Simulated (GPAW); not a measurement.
# ZnCdSeS (P3m1) in GPAW: convergence with bands over the usual count

Aim: find how far bands over the usual count must go before the results for ZnCdSeS settle, at PBE. This setting moves, with any that are tied to it; all else stays.

All numbers are computed with GPAW 26.7.0; they aren't measurements. Logs are shortened: lines on timing, memory, paths and dates and some standing lists are left out, and cuts for length are marked. The log counts tension as positive stress, the text compression.

**1. The structure**

It takes space group P3m1 (No. 156, trigonal). Conventional cell: a = 4.108 Å, b = 4.108 Å, c = 6.828 Å, α = 90.00°, β = 90.00°, γ = 120.00°. Cd (site symmetry 3m) has 1 S at 2.56 Å and 3 Se at 2.62 Å as nearest neighbours. Around Se (site symmetry 3m) lie 1 Zn at 2.49 Å and 3 Cd at 2.62 Å. Zn (site symmetry 3m) has 3 S at 2.46 Å and 1 Se at 2.49 Å as nearest neighbours. Around S (site symmetry 3m) lie 3 Zn at 2.46 Å and 1 Cd at 2.56 Å.

The cell comes from a database or a generator and needn't be the stable form of this composition.

**2. With bands over the usual count 0.72**

run.py reads:

```python
from ase import Atoms
from ase.dft.bandgap import bandgap
from ase.io import write
from ase.units import GPa
from gpaw import GPAW, PW

atoms = Atoms(['Cd', 'Se', 'Zn', 'S'],
              cell=[[4.1075228786, 0.0, 0.0],
                    [-2.0537614393, 3.5572191595, 0.0],
                    [0.0, 0.0, 6.827649]],
              scaled_positions=[[0.0, 0.0, 0.51697],
                                [0.3333333333, 0.6666666667, 0.353565],
                                [0.3333333333, 0.6666666667, 0.989503],
                                [0.0, 0.0, 0.891962]],
              pbc=True)

calc = GPAW(mode=PW(600),
            xc='PBE',
            kpts={'size': (5, 5, 3), 'gamma': True},
            occupations={'name': 'fermi-dirac', 'width': 0.05},
            nbands=22,
            convergence={'density': 1e-05, 'energy': 1e-05},
            maxiter=100,
            txt='gpaw.txt')
atoms.calc = calc
energy = atoms.get_potential_energy()
forces = atoms.get_forces()
stress = atoms.get_stress()
calc.write('gs.gpw')
write('result.traj', atoms)
print(f'Energy: {energy:.6f} eV')
print('Forces (eV/A):')
print(forces.round(4))
print('Stress (GPa):', (stress / GPa).round(3))
print('Fermi level:', round(calc.get_fermi_level(), 4), 'eV')
print(f'Gap: {bandgap(calc)[0]:.4f} eV, direct: {bandgap(calc, direct=True)[0]:.4f} eV')
```

Potentials or basis: GPAW PAW data sets (gpaw-data 1.2.1), pw.

The run is started by

```
$ OMP_NUM_THREADS=1 python run.py
```

gpaw.txt:

```text
__  _  _
 | _ |_)|_||  |
 |__||  | ||/\| - 26.7.0

Input parameters:
  mode=PW(ecut=600.0),
  convergence={'density': 1e-05, 'energy': 1e-05},
  kpts=MonkhorstPack(size=(5, 5, 3), gamma=True),
  maxiter=100,
  nbands=22,
  occupations=Occupations(name='fermi-dirac', width=0.05),
  xc=XC(name='PBE')

Diagonalizing LCAO Hamiltonian
Converting LCAO to pw mode

         Zn

       S

       CdSe

Atoms  # Å, Bohr magnetons
|   | symbol |         x |        y |        z |    initial magnetic moments |
|---|--------|-----------|----------|----------|-----------------------------|
| 0 |     Cd |  0.000000 | 0.000000 | 3.529690 | ( 0.0000,  0.0000,  0.0000) |
| 1 |     Se | -0.000000 | 2.371479 | 2.414018 | ( 0.0000,  0.0000,  0.0000) |
| 2 |     Zn | -0.000000 | 2.371479 | 6.755979 | ( 0.0000,  0.0000,  0.0000) |
| 3 |      S |  0.000000 | 0.000000 | 6.090003 | ( 0.0000,  0.0000,  0.0000) |

Unit cell  # Å
| periodic |         x |        y |        z |  lengths |     angles |
|----------|-----------|----------|----------|----------|------------|
|      yes |  4.107523 | 0.000000 | 0.000000 | 4.107523 |  90.000000 |
|      yes | -2.053761 | 3.557219 | 0.000000 | 4.107523 |  90.000000 |
|      yes |  0.000000 | 0.000000 | 6.827649 | 6.827649 | 120.000000 |

Number of symmetries: 6
Symmetry operations  # r_c * U_cc + t_c -> r_c
|   | kind |            matrix            |
|---|------|------------------------------|
| 0 |  σ   |  1, 1, 0,  0,-1, 0,  0, 0, 1 |
| 1 |  E   |  1, 0, 0,  0, 1, 0,  0, 0, 1 |
| 2 |  C3  |  0, 1, 0, -1,-1, 0,  0, 0, 1 |
| 3 |  σ   |  0,-1, 0, -1, 0, 0,  0, 0, 1 |
| 4 |  σ   | -1, 0, 0,  1, 1, 0,  0, 0, 1 |
| 5 |  C3  | -1,-1, 0,  1, 0, 0,  0, 0, 1 |

BZ-sampling:
  Number of BZ points: 75
  Number of IBZ points: 12

  Monkhorst-Pack size: [5, 5, 3]
  Monkhorst-Pack shift: [0, 0, 0]

K-points  # in reciprocal-cell coordinates
|     |                                coordinates |     weight |
|-----|--------------------------------------------|------------|
|   0 | (  0.00000000,   0.00000000,   0.00000000) | 0.01333333 |
|   1 | (  0.00000000,   0.00000000,   0.33333333) | 0.02666667 |
|   2 | (  0.20000000,   0.00000000,  -0.33333333) | 0.08000000 |
|   3 | (  0.20000000,   0.00000000,   0.00000000) | 0.08000000 |
|   4 | (  0.20000000,   0.00000000,   0.33333333) | 0.08000000 |
|   5 | (  0.40000000,  -0.20000000,   0.00000000) | 0.08000000 |
|   6 | (  0.40000000,  -0.20000000,   0.33333333) | 0.16000000 |
|   7 | (  0.40000000,   0.00000000,  -0.33333333) | 0.08000000 |
|   8 | (  0.40000000,   0.00000000,   0.00000000) | 0.08000000 |
|   9 | (  0.40000000,   0.00000000,   0.33333333) | 0.08000000 |
| ... |                                            |            |
|  11 | (  0.40000000,   0.40000000,   0.33333333) | 0.16000000 |

Plane wave coefficients: 3369
Cutoff: 600.0 eV

Spin-components: 1 (collinear spins)
Bands:           22
Projectors:      22
Spin-degeneracy: 2
Datatype:        complex128

Parallelization:
  kpt:    1
  domain: 1
  band:   1

Density:
  Valence electrons: 36.0
  Components: 1
  Grid points: [24 24 40]
  Charge: 0.0  # |e|

Potential:
  Grid points: [24 24 40]

species:
  Cd:
    name:    Cadmium
    Z:       48.0
    valence: 12
    core:    36
    charge:  0.0  # [|e|]
    compensation charges:
      type: gauss
      rc: 0.38  # [Å]
      lmax: 2
    cutoffs:
      filter: 2.12  # [Å]
      core: 2.62  # [Å]
    projectors
    | kind |    occ | energy [eV] | rcut [Å] |
    |------|--------|-------------|----------|
    |   5s |  2.000 |      -5.655 |    1.191 |
    |   5p |  0.000 |      -1.186 |    1.228 |
    |   4d | 10.000 |     -11.739 |    1.164 |
    |    s |        |      21.556 |    1.191 |
    |    p |        |      26.026 |    1.228 |
    |    d |        |      15.473 |    1.164 |

    Using partial waves for Cd as LCAO basis

  Se:
    name:    Selenium
    Z:       34.0
    valence: 6
    core:    28
    charge:  0.0  # [|e|]
    compensation charges:
      type: gauss
      rc: 0.27  # [Å]
      lmax: 2
    cutoffs:
      filter: 1.77  # [Å]
      core: 2.67  # [Å]
    projectors
    | kind |    occ | energy [eV] | rcut [Å] |
    |------|--------|-------------|----------|
    |   4s |  2.000 |     -17.277 |    0.847 |
    |   4p |  4.000 |      -6.512 |    1.005 |
    |    s |        |       9.935 |    0.847 |
    |    p |        |      20.699 |    1.005 |
    |    d |        |       0.000 |    0.847 |

    Using partial waves for Se as LCAO basis

  Zn:
    name:    Zinc
    Z:       30.0
    valence: 12
    core:    18
    charge:  0.0  # [|e|]
    compensation charges:
      type: gauss
      rc: 0.37  # [Å]
      lmax: 2
    cutoffs:
      filter: 2.14  # [Å]
      core: 2.28  # [Å]
    projectors
    | kind |    occ | energy [eV] | rcut [Å] |
    |------|--------|-------------|----------|
    |   4s |  2.000 |      -5.977 |    1.286 |
    |   4p |  0.000 |      -1.117 |    1.270 |
    |   3d | 10.000 |     -10.142 |    1.180 |
    |    s |        |      21.234 |    1.286 |
    |    p |        |      26.095 |    1.270 |
    |    d |        |      17.070 |    1.180 |

    Using partial waves for Zn as LCAO basis

  S:
    name:    Sulfur
    Z:       16.0
    valence: 6
    core:    10
    charge:  0.0  # [|e|]
    compensation charges:
      type: gauss
      rc: 0.24  # [Å]
      lmax: 2
    cutoffs:
      filter: 1.77  # [Å]
      core: 1.66  # [Å]
    projectors
    | kind |    occ | energy [eV] | rcut [Å] |
    |------|--------|-------------|----------|
    |   3s |  2.000 |     -17.254 |    0.974 |
    |   3p |  4.000 |      -7.008 |    0.979 |
    |    s |        |       9.957 |    0.974 |
    |    p |        |      20.203 |    0.979 |
    |    d |        |       0.000 |    0.900 |

    Using partial waves for S as LCAO basis

Reference energy: -277995.597017  # eV

eigensolver:
  PPCG
  Converge bands: occupied
  niter=2

density mixing:
  MSR1-Mixer
  Pratt-step length: 0.05
  Maximum mixing coefficient: 0.75
  Old densities: 10
  SVD Regularization: 0.005
  Good broyden scale: 1.0
  Trust region scale: 1.0
  Backstep threshold: 4.0
  History deletion threshold: 6.0
  Fourier metric: weight=20.0, sigma=0.015

occupation numbers:
  Fermi-Dirac:
    width: 0.0500  # eV

poisson solver:
  ecut: 4800.0  # eV

xc functional:
  name: PBE with 2 nearest neighbor stencil

convergence criteria:
- Maximum integral of absolute [dens]ity change: 1e-05 electrons / valence electron
- Maximum [total energy] change in last 3 cyles: 1e-05 eV / valence electron
- Maximum integral of absolute [eigenst]ate change: 4e-08 eV^2 / valence electron
maximum number of iterations: 100

SCF iterations
|iter     | |      energy | eigst |  dens |
|---------|-|-------------|-------|-------|
|iter:   1| |  -13.055278 | +0.18 |       |
|iter:   2| |  -12.888681 | -1.49 | -1.16 |
|iter:   3| |  -12.291926 | -1.18 | -1.21 |
|iter:   4| |  -12.286248 | -2.12 | -1.73 |
|iter:   5| |  -12.285131 | -2.92 | -2.19 |
|iter:   6| |  -12.284624 | -3.50 | -2.54 |
|iter:   7| |  -12.284696 | -4.52 | -3.12 |
|iter:   8| |  -12.284712c| -4.82 | -3.57 |
|iter:   9| |  -12.284713c| -6.18 | -4.08 |
|iter:  10| |  -12.284713c| -7.13 | -4.92 |
|iter:  11| |  -12.284713c| -8.00c| -5.29c|

Converged in 11 steps
Energy contributions relative to reference atoms: (reference = -277995.597017)

Energy contributions:
  Kinetic:          27.120486
  Coulomb:         -24.428846
  Zero:              0.128705
  External:          0.000000
  Xc:              -15.105008
  Entropy:          -0.000098
  Spinorbit:         0.000000
  ----------------------------
  Free energy:     -12.284762
  Extrapolated:    -12.284713

dipole moment: (-15.671315, -21.745638, 16.507982)  # |e|*Ang

Fermi level: 3.896
Eigenvalues  # (at kpt = [0.000, 0.000, 0.000])
| band index |      eig [eV] | occ [0-2] |
|------------|---------------|-----------|
|          0 |        -9.293 |     2.000 |
|        ... |               |           |
|         10 |        -2.735 |     2.000 |
|         11 |        -2.735 |     2.000 |
|         12 |        -1.354 |     2.000 |
|         13 |         2.198 |     2.000 |
|         14 |         2.198 |     2.000 |
|         15 |         3.029 |     2.000 |
|         16 |         3.587 |     1.996 |
|         17 |         3.587 |     1.996 |
|         18 |         4.158 |     0.011 |
|         19 |         6.025 |     0.000 |
|         20 |         9.218 |     0.000 |
|         21 |         9.453 |     0.000 |

Gap: 0.571 eV
Transition (v -> c):
  (s=0, k=0, n=17, [0.00, 0.00, 0.00]) -> (s=0, k=0, n=18, [0.00, 0.00, 0.00])
No difference between direct/indirect transitions

Forces  # eV/Ang
|        x |        y |        z |
|----------|----------|----------|
| -0.00000 | -0.00000 | -0.00725 |  # Cd   0
|  0.00000 |  0.00000 |  0.00713 |  # Se   1
| -0.00000 |  0.00000 |  0.04125 |  # Zn   2
|  0.00000 |  0.00000 | -0.04151 |  # S    3

Stress tensor  # eV/Ang^3
|         x |        y |        z |
|-----------|----------|----------|
|  0.003593 | 0.000000 | 0.000000 |
| -0.000000 | 0.003593 | 0.000000 |
|  0.000000 | 0.000000 | 0.003548 |

# Writing to gs.gpw (mode='')
```

stdout:

```text
Energy: -12.284713 eV
Forces (eV/A):
[[-0.     -0.     -0.0072]
 [ 0.      0.      0.0071]
 [-0.      0.      0.0413]
 [ 0.      0.     -0.0415]]
Stress (GPa): [0.576 0.576 0.568 0.    0.    0.   ]
Fermi level: 3.8957 eV
Gap: 0.5706 eV, direct: 0.5706 eV
```

Wall time 32 s (1 thread of Arm Neoverse N1, shared host); peak memory 0.19 GiB.

What came out:

| Item | Value |
| --- | --- |
| Free energy | -12.2848 eV |
| Pressure | -0.6 GPa |
| Largest force | 0.042 eV/Å |
| Band gap on the k mesh | 0.57 eV, direct |

**3. With bands over the usual count 0.8**

run.py: that of step 2 with these lines changed.

```diff
@@ -20,3 +20,3 @@
             occupations={'name': 'fermi-dirac', 'width': 0.05},
-            nbands=22,
+            nbands=25,
             convergence={'density': 1e-05, 'energy': 1e-05},
```

Potentials or basis: GPAW PAW data sets (gpaw-data 1.2.1), pw.

The run is started by

```
$ OMP_NUM_THREADS=1 python run.py
```

Run time: 37 s. Hardware: 1 thread of Arm Neoverse N1, shared host; peak memory 0.19 GiB.

Results (log left out):

```yaml
Free_energy: -12.2848 eV
Pressure: -0.6 GPa
Largest_force: 0.042 eV/Å
Band_gap_on_the_k_mesh: 0.57 eV, direct
```

**4. With bands over the usual count 0.9**

run.py: that of step 3 with these lines changed.

```diff
@@ -20,3 +20,3 @@
             occupations={'name': 'fermi-dirac', 'width': 0.05},
-            nbands=25,
+            nbands=28,
             convergence={'density': 1e-05, 'energy': 1e-05},
```

The run is started by

```
$ OMP_NUM_THREADS=1 python run.py
```

It took 41 s on 1 thread of Arm Neoverse N1, shared host; peak memory 0.2 GiB.

Results (log left out):

```
Free energy            : -12.2848 eV
Pressure               : -0.6 GPa
Largest force          : 0.041 eV/Å
Band gap on the k mesh : 0.57 eV, direct
```

**5. With bands over the usual count 1**

run.py: that of step 4 with these lines changed.

```diff
@@ -20,3 +20,3 @@
             occupations={'name': 'fermi-dirac', 'width': 0.05},
-            nbands=28,
+            nbands=31,
             convergence={'density': 1e-05, 'energy': 1e-05},
```

The run is started by

```
$ OMP_NUM_THREADS=1 python run.py
```

Wall time 44 s (1 thread of Arm Neoverse N1, shared host); peak memory 0.2 GiB.

It converged, with:

| Quantity | Value |
| --- | --- |
| Free energy | -12.2848 eV |
| Pressure | -0.6 GPa |
| Largest force | 0.041 eV/Å |
| Band gap on the k mesh | 0.57 eV, direct |

**6. With bands over the usual count 1.3**

run.py: that of step 5 with these lines changed.

```diff
@@ -20,3 +20,3 @@
             occupations={'name': 'fermi-dirac', 'width': 0.05},
-            nbands=31,
+            nbands=40,
             convergence={'density': 1e-05, 'energy': 1e-05},
```

Potentials or basis: GPAW PAW data sets (gpaw-data 1.2.1), pw.

The run is started by

```
$ OMP_NUM_THREADS=1 python run.py
```

Run time: 57 s. Hardware: 1 thread of Arm Neoverse N1, shared host; peak memory 0.21 GiB.

It converged, with:

* Free energy: -12.2848 eV
* Pressure: -0.6 GPa
* Largest force: 0.041 eV/Å
* Band gap on the k mesh: 0.57 eV, direct

**7. With bands over the usual count 1.7**

run.py: that of step 6 with these lines changed.

```diff
@@ -20,3 +20,3 @@
             occupations={'name': 'fermi-dirac', 'width': 0.05},
-            nbands=40,
+            nbands=52,
             convergence={'density': 1e-05, 'energy': 1e-05},
```

The run is started by

```
$ OMP_NUM_THREADS=1 python run.py
```

Wall time 82 s (1 thread of Arm Neoverse N1, shared host); peak memory 0.21 GiB.

Results (log left out):

| Property | Result |
| --- | --- |
| Free energy | -12.2848 eV |
| Pressure | -0.6 GPa |
| Largest force | 0.041 eV/Å |
| Band gap on the k mesh | 0.57 eV, direct |

**8. With bands over the usual count 2.5**

run.py: that of step 7 with these lines changed.

```diff
@@ -20,3 +20,3 @@
             occupations={'name': 'fermi-dirac', 'width': 0.05},
-            nbands=52,
+            nbands=77,
             convergence={'density': 1e-05, 'energy': 1e-05},
```

The run is started by

```
$ OMP_NUM_THREADS=1 python run.py
```

Wall time 2 min (1 thread of Arm Neoverse N1, shared host); peak memory 0.23 GiB.

The run converged. Its results:

```
Free energy            : -12.2848 eV
Pressure               : -0.6 GPa
Largest force          : 0.041 eV/Å
Band gap on the k mesh : 0.57 eV, direct
```

**9. Result**

| bands over the usual count | energy less the tightest run, at zero smearing (meV/atom) | SCF cycles | CPU time (s) | peak memory (GiB) |
| --- | --- | --- | --- | --- |
| 0.72 | 0.00 | 11 | 32 | 0.19 |
| 0.8 | 0.00 | 11 | 37 | 0.19 |
| 0.9 | 0.00 | 11 | 41 | 0.2 |
| 1 | 0.00 | 11 | 44 | 0.2 |
| 1.3 | 0.00 | 11 | 57 | 0.21 |
| 1.7 | 0.00 | 12 | 82 | 0.21 |
| 2.5 | 0.00 | 12 | 120 | 0.23 |

Against the tightest run, the energy stays within 1 meV/atom from 0.72 on. The tightest run that finished is the yardstick and may itself not be fully converged.
